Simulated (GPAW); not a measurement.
CuF2, 3 atoms in the cell. It takes space group P4/mmm (No. 123, tetragonal). Conventional cell: a = 3.747 Å, b = 3.747 Å, c = 3.607 Å, α = 90.00°, β = 90.00°, γ = 90.00°. Cu (site symmetry 4/mmm) has 4 F at 1.87 Å as nearest neighbours. Around F (site symmetry mmm) lie 2 Cu at 1.87 Å. The cell comes from a database or a generator and needn't be the stable form of this composition.

* Program: GPAW 26.7.0
* Task: relaxation of cell and atoms
* Functional: PBEsol
* Dispersion: D3(BJ)+ATM
* Potentials or basis: PAW data sets generated in the run's folder for this functional
* Cutoff: 800 eV
* Basis: pw
* k mesh: 6 × 6 × 6
* Occupations: fermi-dirac, width 0.05 eV
* Spin: no spin polarisation
* Maxiter: 150
* Optimizer: BFGS
* Fmax: 0.02 eV/Å
* Max steps: 60
* Convergence: density=1e-05 forces=0.0001

Potentials or basis: PAW data sets generated in the run's folder for this functional, pw.

Run with:

```sh
$ gpaw-setup -f PBEsol Cu F
$ OMP_NUM_THREADS=1 python run.py
```

Hardware: 1 thread of Arm Neoverse V2, with other jobs on the host.

Problem. How long does it take, and how much memory?

Solution. It took 4.6 min on 1 thread of Arm Neoverse V2, on a shared host, peak memory 0.36 GiB. Counts: scf iterations 104, plane waves 2640, bands 25, k points 40, ion steps 10.
